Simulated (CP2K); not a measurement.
Crystal: SiC (Moissanite 3C).

```
Si C
1.0
     3.08157    0.00000    0.00000
     1.54079    2.66872    0.00000
     1.54079    0.88957    2.51609
Si C
1 1
Direct
  0.00000 0.00000 0.00000
  0.75000 0.75000 0.75000
```

Program: CP2K 2026.2. Alike in all runs: task band structure; no spin polarisation; cell as given; k mesh 10 × 10 × 10.

Order these runs on this cell by their band gap on the k mesh, lowest first.
A. level PBEsol; potentials or basis POTENTIAL_UZH Si GTH-PBE-q4, C GTH-PBE-q4; TZVP-MOLOPT-PBE-GTH basis; smearing fermi-dirac 0.01 eV; EPS_DEFAULT 1.0E-10; NGRIDS 5; points a segment of the path (NPOINTS) 8; bands added on the path 2; CUTOFF of the grids 450 Ry
B. level TB-mBJ; potentials or basis POTENTIAL_UZH Si GTH-PBE-q4, C GTH-PBE-q4; TZVP-MOLOPT-PBE-GTH basis; smearing fermi-dirac 0.05 eV; EPS_DEFAULT 1.0E-9; NGRIDS 5; points a segment of the path (NPOINTS) 10; bands added on the path 6; CUTOFF of the grids 675 Ry
C. level r2SCAN; potentials or basis POTENTIAL_UZH Si GTH-SCAN-q4, C GTH-SCAN-q4; TZVP-MOLOPT-SCAN-GTH basis; smearing fermi-dirac 0.1 eV; EPS_DEFAULT 1.0E-9; NGRIDS 4; points a segment of the path (NPOINTS) 10; bands added on the path 4; CUTOFF of the grids 675 Ry

A (1.41 eV), C (1.76 eV), B (1.99 eV).

Caveats: the basis of atomic orbitals isn't converged, which shifts pressures, moduli and gaps; this is a model potential without an energy functional, so only levels have meaning (some runs).

A k mesh can miss the band edges.

Not every run made on this cell is shown here.

Wall-clock times with 2 atoms in the input: r2SCAN band structure, 61 s; PBEsol band structure, 75 s; TB-mBJ band structure, 1.7 min. They ran on 2 threads of Arm Neoverse V1. Launch command: `OMP_NUM_THREADS=2 cp2k.psmp -i sic_bands.inp -o sic_bands.out`. This isn't a like-for-like benchmark. The hosts were shared with other jobs, which can slow a run.
